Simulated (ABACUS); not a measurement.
**SnS2 (Berndtite-2T): single point with r2SCAN**

The system is SnS2 (Berndtite-2T).

```
Sn S
1.0
     3.63900    0.00000    0.00000
    -1.81950    3.15147    0.00000
     0.00000    0.00000    5.86800
Sn S
1 2
Cartesian
  0.0000 0.0000 0.0000
  1.8195 1.0505 4.4010
  0.0000 2.1010 1.4670
```

- Program: ABACUS 3.10.1
- Task: single point
- Functional: r2SCAN
- Potentials or basis: SG15 ONCV 1.2 PBE
- Cutoff: 1143 eV
- Density cutoff: 4572 eV
- Basis: plane waves
- k mesh: 5 × 5 × 3
- Occupations: fermi-dirac, width 0.05 eV
- Spin: no spin polarisation

| Property | Result |
| --- | --- |
| Pressure | 2.0 GPa |
| Largest force | 0.010 eV/Å |
| Band gap on the k mesh | 1.52 eV, indirect (least direct gap 2.05 eV) |

Forces in eV/Å, atoms in the order of the input:
```
Sn   0.000  0.000  0.000
S    0.000  0.000  0.010
S    0.000  0.000 -0.010
```

Stress tensor (GPa, compression positive):
```
2.17 0.00 0.00
0.00 2.17 0.00
0.00 0.00 1.62
```

Levels at points of the mesh, in eV from the valence-band top:
```csv
k point,band 10,band 11,band 12,band 13,band 14,band 15,band 16,band 17
"(0.00, 0.00, 0.00)",-0.69,-0.35,-0.35,0.00,2.06,4.09,5.77,5.77
```

It took 21 s on 4 MPI ranks on Intel(R) Xeon(R) 6975P-C (Granite Rapids) (shared host), peak memory 0.32 GiB a rank.

Caveat: the potentials were made for another functional, which shifts forces and pressure; spin-orbit coupling is left out, which moves the levels of the heavy elements; an odd mesh through Γ misses points on the zone boundary, where band edges often lie.
